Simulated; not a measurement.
**HfPt₃: what symmetry allows forces and stress to be**

```yaml
crystal:
  lattice:
    - [4.00245, 0.00000, 0.00000]
    - [0.00000, 4.00245, 0.00000]
    - [0.00000, 0.00000, 4.00245]
  atoms:
    - { symbol: Hf, position: [0.00000, 0.00000, 0.00000] }
    - { symbol: Pt, position: [0.50000, 0.50000, 0.00000] }
    - { symbol: Pt, position: [0.50000, 0.03748, 0.50000] }
    - { symbol: Pt, position: [0.00000, 0.50000, 0.50000] }
```

Method: DFT PBE, scalar-relativistic, plane waves, PAW.

Cutoff 420 eV; k points 10×10×10 on the computed 4-atom cell (Γ-centred); Gaussian smearing, width 0.10 eV; no spin polarisation.

This distorted cell has space group P4mm, with 8 operations.

Without a calculation: in which directions can each atom feel a force?

A force must be left unchanged by every operation that keeps its atom in place, so it lies in the space that those operations leave fixed. Atoms that the group maps onto each other feel forces of one size.
| atom | site symmetry | operations at the site | equivalent to atom | allowed force (Cartesian) |
| --- | --- | --- | --- | --- |
| Hf1 | 4mm | 8 | 1 | along (0.00, 1.00, 0.00) |
| Pt2 | 2mm. | 4 | 2 | along (0.00, 1.00, 0.00) |
| Pt3 | 4mm | 8 | 3 | along (0.00, 1.00, 0.00) |
| Pt4 | 2mm. | 4 | 2 | along (0.00, 1.00, 0.00) |

That leaves 3 independent force components of 12, tied by 1 condition that the forces sum to zero, so 2 remain. A relaxation in this cell that keeps the symmetry moves the atoms in these directions alone.

And the stress tensor?

It must be invariant under the point group, which leaves 2 independent components: yz, xz, xy vanish; xx = zz.

Do the computed values obey this?

Yes. Forces (eV/Å):
```
Hf1  0.000  0.057  0.000
Pt2  0.000  0.921  0.000
Pt3  0.000 -1.899  0.000
Pt4  0.000  0.921  0.000
```

Stress (GPa, compression positive, xx yy zz yz xz xy): 7.28 7.93 7.28 0.00 0.00 0.00. The program imposes the same operations on density, forces and stress, so this confirms the analysis and is no independent test of the calculation.

Spin–orbit coupling is left out, which can shift energies with elements as heavy as these.

Time and hardware: the PBE single point behind this (4 atoms in its input) took 65 s (wall time) on one thread (processor not recorded). The program was a development build.
